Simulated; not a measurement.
# CaWO4: gradients before and after relaxing the atoms

Start: a COD entry, taken as it stands.

Space group I4_1/a:1 (No. 88); a = 5.2429, c = 11.3737 Å.

```
site  Wyckoff  site symmetry       x       y       z
  Ca       4b           -4..  0.5000  0.0000  0.2500
   W       4a           -4..  0.0000  0.5000  0.2500
   O      16f              1  0.1507  0.2586  0.3356
```

One atom of each set is listed; the run and its k-mesh use a cell of 12 atoms with edges of 6.79, 6.79, 6.79 Å.

Method: Kohn–Sham DFT, r2SCAN, plane waves and PAW, scalar-relativistic, 500 eV cutoff, Γ-centred 7×7×7 k-points, Fermi–Dirac smearing 0.01 eV.

The largest force at the start is 0.34 eV/Å. Relaxing the ions at fixed cell moves them by 0.010 Å at most (atom 11, O) and 0.008 Å rms. End positions:

Ca (0.5000, 0.0000, 0.2500)
W (0.0000, 0.5000, 0.2500)
O (0.1525, 0.2584, 0.3359)

| site | moved (Å) | first shell before | first shell after | V_zz before (10²¹ V/m²) | η before |
| --- | --- | --- | --- | --- | --- |
| Ca | 0.000 | 8 O at 2.44–2.48 Å | 8 O at 2.44–2.47 Å | -1.37 | 0.00 |
| W | 0.000 | 4 O at 1.78 Å | 4 O at 1.79 Å | 15.23 | 0.00 |
| O | 0.010 | 1 W at 1.78 Å | 1 W at 1.79 Å | 2.29 | 0.50 |

Q: How do the gradients change?

A: 

```tsv
site	V_zz after	η after	change of V_zz
Ca	-1.31	0.00	+0.06
W	15.15	0.00	-0.08
O	2.40	0.47	+0.11
```

The largest change of V_zz is on O, from 2.29 to 2.40. In per cent, |V_zz| changes by -4 on Ca, -1 on W, +5 on O (all sites that start above 0.5).

Without spin–orbit coupling the gradients at and beside W can be off by some per cent, at some sites by more.

Time and hardware: of two timed runs behind this (inputs of 12 atoms), the shorter took 2.8 min of wall time and the longer 6.6 min, on one thread of Arm Neoverse N1. Launch command: `dft run input.yaml --threads 1 --pin off --max-ram 3072MiB --backend cpu --events-out ev --progress --plain --runs-dir out`. The hosts were shared, and the program was a development build.
